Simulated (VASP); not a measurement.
CsH:

```
Cs H
1.0
     0.00000    3.18920    3.18920
     3.18920    0.00000    3.18920
     3.18920    3.18920    0.00000
Cs H
1 1
Direct
  0.00000 0.00000 0.00000
  0.50000 0.50000 0.50000
```

Base run:

```yaml
Program: VASP 6.6.1
Functional: PBE
Potentials_or_basis: VASP PAW PBE potentials, release 64 (Cs_sv, H)
Cutoff: 520 eV
k_mesh: 6 × 6 × 6
Occupations: gaussian, width 0.01 eV
Spin: no spin polarisation
```

Its results: band gap on the k mesh 2.31 eV, direct; pressure 0.3 GPa.

**Question.** The run is repeated on the same cell with these changes: functional from PBE to HSE06; k mesh from 6 × 6 × 6 to 4 × 4 × 4. What comes out?

**Answer.** Band gap on the k mesh 3.25 eV, direct; pressure 0.1 GPa.

Several settings changed at once, so the effect can't be laid on one alone.

Caveats: some runs use coarse meshes; spin-orbit coupling is left out, which moves the levels of the heavy elements; the PAW data sets were made with another functional, which shifts forces and pressure a little (some runs).

A k mesh can miss the band edges.

Wall-clock times with 2 atoms in the input: PBE single point, 24 s; HSE06 single point, 6 min. They ran on one MPI rank of Intel Xeon Platinum 8175M (Skylake/Cascade Lake). The times give a sense of scale, and aren't a controlled comparison. The hosts were shared with other jobs, which can slow a run.
